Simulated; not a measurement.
# Cu2O (Cuprite) (Pn-3m): notebook

Aim: see how the results for Cu2O (Cuprite) move with the level of theory and the settings. Levels: PBEsol, PBE. Tasks: relaxation of cell and atoms, single point.

Everything below comes from runs of the program. Logs are shortened: lines on timing, memory, paths and dates and some standing lists are left out, and cuts for length are marked.

**Experimental background.**

“Importance of surface oxygen vacancies for ultrafast hot carrier relaxation and transport in Cu2O”, 2021, arxiv:2103.03167 quotes, for a bulk crystal of Cu2O: band gap 2.17 eV (direct).

How close the calculation comes is told below.

## 1. The structure

Symmetry: Pn-3m, No. 224, cubic system. The conventional cell has a = 4.260 Å, b = 4.260 Å, c = 4.260 Å, α = 90.00°, β = 90.00°, γ = 90.00°. Cu (site symmetry -3m) is surrounded by 2 O at 1.84 Å. O (site symmetry -43m) has 4 Cu at 1.84 Å as nearest neighbours.

## 2. Relaxation of cell and atoms, PBEsol

input.yaml

```yaml
crystal:
  lattice:
    - [4.26, 0.0, 0.0]
    - [0.0, 4.26, 0.0]
    - [0.0, 0.0, 4.26]
  atoms:
    - { symbol: Cu, position: [0.75, 0.25, 0.75] }
    - { symbol: Cu, position: [0.75, 0.75, 0.25] }
    - { symbol: Cu, position: [0.25, 0.75, 0.75] }
    - { symbol: Cu, position: [0.25, 0.25, 0.25] }
    - { symbol: O, position: [0.5, 0.5, 0.5] }
    - { symbol: O, position: [0.0, 0.0, 0.0] }
hamiltonian:
  xc: pbesol
  pseudopotentials: { kind: paw }
kpoints:
  mp_grid: { grid: [6, 6, 6] }
scf:
  occupations: { method: fermi_dirac, width: 0.05 }
output:
  forces: true
  stress: true
  write_density: true
  write_potential: true
  elf: true
  volumetric_format: npy
relax:
  f_tol: 0.01
  max_steps: 40
  cell: { stress_tol: 0.05 }
```

Potentials or basis: built-in PAW.

Launch:

```sh
> dft run input.yaml --threads 2 --pin off --max-ram 5632MiB --backend cpu --events-out ev --progress --plain --runs-dir out
```

Output:

```text
Warning: RAYON_NUM_THREADS=2 ignored (pool sized by the plan → 2); use --threads N
Engine: dft, x86_64-unknown-linux-gnu
Pseudopotentials: kind: paw
Pseudopotential: Cu, paw, valence charge 19, recommended cutoff 420 eV (normal), Cu.paw
Pseudopotential: O, paw, valence charge 6, recommended cutoff 420 eV (normal), O.paw
Functional definition: PBEsol
  exchange = pbesol_x
  correlation = pbesol_c
Crystal: 6 atoms, lattice volume = 77.309 Å³
Basis set: ecut = 420 eV, 1503 PW (Γ), exchange–correlation on 60×60×60 points (8 copies of the dense FFT grid, shifted against one another)
Bands: 53, of which v1, the nominal top of the filled ones, is band 44 counted from 1 (43 counted from 0)
Symmetry: 48 space group operations
Space group: Pn-3m (ITA 224), of the structure as read, at distance tolerance 4.3e-5 Å
k-points: 20 of 216
Non-local potential: Cu, projectors of the file, l = 0: 3, l = 1: 2, l = 2: 3, l = 3: 1
Non-local potential: O, projectors of the file, l = 0: 2, l = 1: 2, l = 2: 1
PAW form: soft (Blöchl's): semilocal exchange-correlation on the pseudo side does not see the compensation charge
PAW frozen core: Cu, regenerated for the run's functional, and the local potential with it (the file was generated under x = pbe(κ = 0.804, μ = 0.2195149727645171), c = pbe(β = 0.06672455060314922))
PAW frozen core: O, regenerated for the run's functional, and the local potential with it (the file was generated under x = pbe(κ = 0.804, μ = 0.2195149727645171), c = pbe(β = 0.06672455060314922))
PAW one-centre angular grid: Cu, 590 points (default); XC on 64 Gauss nodes
PAW one-centre angular grid: O, 110 points (default); XC on 64 Gauss nodes
Initial density: superposition of atomic densities (neutral atoms: chi_scale 0, normalization atom), corrected by the library's trained network
Initial wavefunctions: pseudopotential atomic-orbital guess
Functional: x = pbesol(κ = 0.804, μ = 0.12345679012345678), c = pbesol(β = 0.046)
SCF iter   1: F=—  HF=-27473.971449 eV  |F-HF|=—  |Δ(HF+E_count)|=         —  Δρ=1.99e-2  dr2=2.01e-1  ethr=1.77e-3  ⟨swp⟩=6.1  Hψ=3851  notcnv=0  defer=3
preconditioner: auto → Resta (q_TF=auto, 2.788 Å⁻¹)  ε∞=11.2  [insulator: Δε(μ)=0.493 eV  Ē_g=9.883 eV  σ=0.050 eV  W_gap=0.98  n_scr=26 (ndim 8)  ℏωp=31.6 eV  f_vac=0.023  D(μ)=0.01/eV (n_scr^D=0)  ε∞_Penn≈11.2]
SCF iter   2: F=—  HF=-27473.938542 eV  |F-HF|=—  |Δ(HF+E_count)|=   3.29e-2  Δρ=9.73e-3  dr2=3.78e-2  ethr=2.28e-4  ⟨swp⟩=2.1  Hψ=1878  notcnv=0  defer=54
[... 88 lines left out ...]
Fermi energy:    11.621970 eV
--- Per-component energies (eV) ---
  E_band       = -1807.839941
  E_kinetic    = 1545.060134
  E_local      = -19548.185764  (includes V_loc(G=0)·N_el)
  E_nonlocal   = 1683.033858
  E_hartree    = 8521.390029
  E_xc         = -494.744142
  E_vxc        = -639.267152  (∫ρ·V_xc dr)
  E_paw        = -6822.807782  (= ΣΔE_a)
  E_vpaw       = -1891.267703  (= ΣTr[D̂ρ^β])
  E_aug_tail   = 0.005711  (compensation charges beyond the density's cutoff)
  E_ewald      = -12358.591349
  E_core_change = 0.895385  (= ΣΔE_core)
  E_smearing   = -0.000066  (= −TS)
  E_closure    = -0.000000  (closes the sum)
  Σ components = -27473.943987   (vs F -27473.943987, Δ=0.00e0)
--- Forces (eV/Å), atoms counted from 1 ---
  atom   1  Cu     0.00000000     0.00000000     0.00000000
  atom   2  Cu     0.00000000     0.00000000     0.00000000
  atom   3  Cu     0.00000000     0.00000000     0.00000000
  atom   4  Cu    -0.00000000    -0.00000000    -0.00000000
  atom   5  O     -0.00000000     0.00000000    -0.00000000
  atom   6  O      0.00000000    -0.00000000     0.00000000
  max |Σ_I F_I| component: 6.94e-18 eV/Å
--- Stress (GPa, compression-positive) ---
       -0.000931       0.000000      -0.000000
        0.000000      -0.000931       0.000000
       -0.000000       0.000000      -0.000931
  P = ⅓ Tr σ = -0.0009 GPa (-0.009 kbar)
--- Band table (eV; the first three rows and the last of 20) ---
  k-point 0: bands = ["-100.5479", "-100.5462", "-100.5462", "-100.5462", "-58.2714", "-58.2549", "-58.2549", "-58.2549", "-58.0153", "-58.0153", "-58.0066", "-58.0066", "-58.0066", "-58.0027", "-58.0027", "-58.0027", "-9.0715", "-8.2469", "3.7163", "3.7163", "3.7163", "6.1855", "6.2687", "6.2687", "6.2687", "8.1302", "8.1302", "8.2534", "8.2534", "8.2534", "9.2027", "9.2027", "9.3156", "9.3156", "9.3156", "9.4697", "9.4697", "9.4697", "9.6833", "9.6833", "9.6833", "11.2952", "11.2952", "11.2952", "11.8553", "12.3481", "12.3481", "19.3197", "19.3197", "19.3197", "20.6038", "20.6038", "20.6038"]
  k-point 1: bands = ["-100.5479", "-100.5463", "-100.5462", "-100.5462", "-58.2703", "-58.2560", "-58.2549", "-58.2549", "-58.0148", "-58.0145", "-58.0072", "-58.0064", "-58.0064", "-58.0036", "-58.0029", "-58.0029", "-9.0160", "-8.3014", "3.7906", "3.8233", "3.8233", "5.6425", "5.9922", "5.9922", "6.6636", "8.1809", "8.2535", "8.2996", "8.4608", "8.4608", "9.1881", "9.2233", "9.2526", "9.3543", "9.3543", "9.3655", "9.5279", "9.5279", "9.5384", "9.6575", "9.6575", "10.3537", "11.2230", "11.2230", "12.0972", "12.8087", "13.3600", "18.8200", "19.1816", "19.1816", "19.2596", "20.0026", "20.0026"]
  k-point 2: bands = ["-100.5475", "-100.5466", "-100.5462", "-100.5462", "-58.2673", "-58.2590", "-58.2548", "-58.2548", "-58.0132", "-58.0122", "-58.0088", "-58.0059", "-58.0059", "-58.0059", "-58.0034", "-58.0034", "-8.8643", "-8.4512", "4.0219", "4.1112", "4.1112", "4.9897", "5.4528", "5.4528", "7.1223", "8.1460", "8.3370", "8.5917", "8.8056", "8.8056", "8.9792", "9.0607", "9.1533", "9.2800", "9.3038", "9.3038", "9.4421", "9.4620", "9.5780", "9.5780", "9.8351", "9.8351", "11.0289", "11.0289", "12.7542", "13.9270", "14.0378", "17.2596", "18.9107", "18.9107", "18.9801", "19.2161", "19.2161"]
  k-point 19: bands = ["-100.5468", "-100.5466", "-100.5466", "-100.5466", "-58.2721", "-58.2548", "-58.2548", "-58.2548", "-58.0145", "-58.0145", "-58.0145", "-58.0032", "-58.0032", "-58.0030", "-58.0030", "-58.0030", "-8.8734", "-8.3333", "3.8236", "3.8236", "3.8236", "5.3311", "5.3311", "5.3311", "7.9029", "7.9029", "7.9029", "8.6544", "8.6544", "8.9122", "8.9122", "8.9122", "9.2641", "9.2641", "9.2641", "9.4827", "9.4827", "9.4827", "9.6266", "9.6266", "10.2623", "10.7058", "10.7058", "10.7058", "13.6208", "13.6208", "13.6208", "16.2280", "16.2280", "16.2280", "18.2972", "19.1896", "25.2487"]
--- Relaxed structure (5 steps of the walk, 5 accepted, 2 SCFs on fresh bases) ---
  F+E_penalty+E_count = -27473.94398662 eV   max|allowed force component| = 3.123e-17 eV/Å   (the final SCF, on the basis selected at the relaxed cell)
  cell:  # Å, volume = 75.2935 Å³
    - [4.222657947406934, 1.6450651608307639e-34, -6.620384183831123e-35]
    - [-4.132724672330943e-34, 4.222657947406934, 1.6049416203226965e-35]
    - [-1.62500339057673e-34, 1.6049416203226965e-35, 4.222657947406934]
  atoms:
    - { symbol: Cu, position: [0.75, 0.25, 0.75] }
    - { symbol: Cu, position: [0.75, 0.75, 0.25] }
    - { symbol: Cu, position: [0.25, 0.75, 0.75] }
    - { symbol: Cu, position: [0.25, 0.25, 0.25] }
    - { symbol: O, position: [0.5, 0.5, 0.5] }
    - { symbol: O, position: [-4.555301217208456e-35, 2.492514051759225e-35, -2.751527517480318e-35] }
```

v_z.tsv:

```text
# z_ang	v_es[eV]	v_tot[eV]
# format = dft-planar-average/11
# xc	pbesol
# density_cutoff_ev	1680
# datasets	Cu=:simpson_from_first_knot:soft:shift=-1116002	O=:simpson_from_first_knot:soft:shift=-234619
# lattice	4.222657947	0.000000000	-0.000000000
# lattice	-0.000000000	4.222657947	0.000000000
# lattice	-0.000000000	0.000000000	4.222657947
# sites	6
# site	29	3.166993461	1.055664487	3.166993461
# site	29	3.166993461	3.166993461	1.055664487
# site	29	1.055664487	3.166993461	3.166993461
# site	29	1.055664487	1.055664487	1.055664487
# site	8	2.111328974	2.111328974	2.111328974
# site	8	-0.000000000	0.000000000	-0.000000000
0.000000	9.004498e0	-1.311918e0
0.140755	8.870339e0	-1.509706e0
0.281511	8.225388e0	-2.314336e0
0.422266	6.900452e0	-3.846429e0
0.563021	5.285607e0	-5.695484e0
0.703776	3.712115e0	-7.530076e0
[... 22 lines left out ...]
3.941147	8.225388e0	-2.314336e0
4.081903	8.870339e0	-1.509706e0
```

It took 36 s on 2 threads of Intel Xeon at 2.50GHz (Skylake/Cascade Lake), shared host; peak memory 0.42 GiB.

What came out:

```
Free energy                            : -27473.9440 eV
Relaxed volume                         : 12.55 Å³/atom
Relaxed cell                           : a = 4.223 Å, b = 4.223 Å, c = 4.223 Å, α = 90.00°, β = 90.00°, γ = 90.00°
Space group after relaxing (to 0.05 Å) : Pn-3m (No. 224)
Energy gained by relaxing              : 3.5 meV/atom
Ionic steps                            : 7
Pressure after relaxing                : 0.0 GPa
Band gap on the k mesh                 : 0.56 eV, direct
```

The path:
| step | energy change (eV) | largest force (eV/Å) | volume (Å³) |
| --- | --- | --- | --- |
| 1 | 0.0000 | 0.0000 | 77.31 |
| 2 | -0.0173 | 0.0000 | 76.36 |
| 3 | -0.0256 | 0.0000 | 75.30 |
| 4 | -0.0255 | 0.0000 | 75.34 |
| 5 | -0.0212 | 0.0000 | 75.34 |
| 6 | -0.0213 | 0.0000 | 75.29 |
| 7 | -0.0210 | 0.0000 | 75.29 |

Final structure:
```
Cu O
1.0
     4.22266    0.00000    0.00000
     0.00000    4.22266    0.00000
     0.00000    0.00000    4.22266
Cu O
4 2
Direct
  0.75000 0.25000 0.75000
  0.75000 0.75000 0.25000
  0.25000 0.75000 0.75000
  0.25000 0.25000 0.25000
  0.50000 0.50000 0.50000
  0.00000 0.00000 0.00000
```

Levels at points of the mesh, in eV from the valence-band top:
```
              k point  band 40  band 41  band 42  band 43  band 44  band 45  band 46  band 47  band 48  band 49
   (0.00, 0.00, 0.00)    -1.61    -1.61     0.00     0.00     0.00     0.56     1.05     1.05     8.02     8.02
  (0.00, 0.00, -0.50)    -1.74    -1.24    -1.24    -0.42    -0.42     2.29     2.29     4.15     4.15     7.49
 (0.00, -0.50, -0.50)    -1.54    -1.26    -1.26    -0.69    -0.69     1.86     1.86     3.86     3.86     6.79
(-0.50, -0.50, -0.50)    -1.67    -1.03    -0.59    -0.59    -0.59     2.33     2.33     2.33     4.93     4.93
```

Caveat: the plane-wave basis is chosen anew once the cell has moved, so the energies of steps on either side of that aren't comparable; the pressure holds a Pulay correction of +0.4 GPa for the finite cutoff; the PAW data sets come from PBE, with cores solved anew for the run's functional, which leaves a small shift of forces and pressure.

## 3. Single point, PBE

input.yaml, as its differences from that of step 2:

```diff
@@ -13,3 +13,3 @@
 hamiltonian:
-  xc: pbesol
+  xc: pbe
   pseudopotentials: { kind: paw }
@@ -18,3 +18,3 @@
 scf:
-  occupations: { method: fermi_dirac, width: 0.05 }
+  occupations: { method: gaussian, width: 0.012 }
 output:
@@ -22,2 +22,3 @@
   stress: true
+  eigenvalues: true
   write_density: true
@@ -26,5 +27 @@
   volumetric_format: npy
-relax:
-  f_tol: 0.01
-  max_steps: 40
-  cell: { stress_tol: 0.05 }
```

Potentials or basis: built-in PAW.

Launch:

```sh
> dft run input.yaml --threads 2 --pin off --max-ram 5632MiB --backend cpu --events-out ev --progress --plain --runs-dir out
```

Wall time 6.1 s (2 threads of Intel Xeon at 2.50GHz (Skylake/Cascade Lake), shared host); peak memory 0.41 GiB.

Results (log left out):

| Quantity | Value |
| --- | --- |
| Free energy | -27632.9699 eV |
| Pressure | 3.2 GPa |
| Band gap on the k mesh | 0.53 eV, direct |

Levels at points of the mesh, in eV from the valence-band top:
```tsv
k point	band 42	band 43	band 44	band 45	band 46	band 47
(0.00, 0.00, 0.00)	0.00	0.00	0.00	0.53	1.21	1.21
(0.00, 0.00, -0.50)	-1.20	-0.39	-0.39	2.25	2.25	4.21
(0.00, -0.50, -0.50)	-1.21	-0.66	-0.66	1.90	1.90	3.83
(-0.50, -0.50, -0.50)	-0.57	-0.57	-0.57	2.42	2.42	2.42
```

Caveat: the pressure holds a Pulay correction of +0.4 GPa for the finite cutoff.

(Part 1 of 2 ends here.)
